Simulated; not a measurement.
A plane-wave DFT run (scalar-relativistic PAW potentials unless the input names others): input and command.

```yaml
crystal:
  lattice:
    - [4.6227340783, 0.0, 0.0]
    - [-2.3113670392, 4.0034051468, 0.0]
    - [0.0, 0.0, 7.5262734339]
  atoms:
    - { symbol: Mg, position: [0.3333333333, 0.6666666667, 0.0043549902] }
    - { symbol: Mg, position: [0.6666666667, 0.3333333333, 0.5043549902] }
    - { symbol: Te, position: [0.3333333333, 0.6666666667, 0.3806450098] }
    - { symbol: Te, position: [0.6666666667, 0.3333333333, 0.8806450098] }
basis:
  ecutwfc: 500
kpoints:
  mp_grid: { grid: [6, 6, 4] }
hamiltonian:
  xc: r2scan
  hubbard: { sites: [{ species: Te, l: f, u_eff: 4.0 }] }
scf:
  occupations: { method: gaussian, width: 0.02 }
  max_iter: 75
output:
  forces: true
  eigenvalues: true
  stress: true
```

```bash
dft run input.yaml --threads 1 --pin off --max-ram 2560MiB --backend cpu --events-out ev --progress --plain --runs-dir out
```

Task: What is wrong with this input?

Result: The program refuses it, because of a U on a shell that isn't there (hamiltonian.hubbard: not typed → {"sites": [{"species": "Te", "l": "f", "u_eff": 4.0}]}). Without that key it is accepted.

Abridged log:
```
Error: inconsistent input (hamiltonian.hubbard.sites[].l, hamiltonian.hubbard.sites[].shell): the file of Te doesn't list 4f, and it can't be added: PBE doesn't bind the shell 4f of the free atom, whose level lies at +1.11 eV. Type an atom or ion with it (hamiltonian.pseudopotentials.projection_atoms), take another file or name another shell
```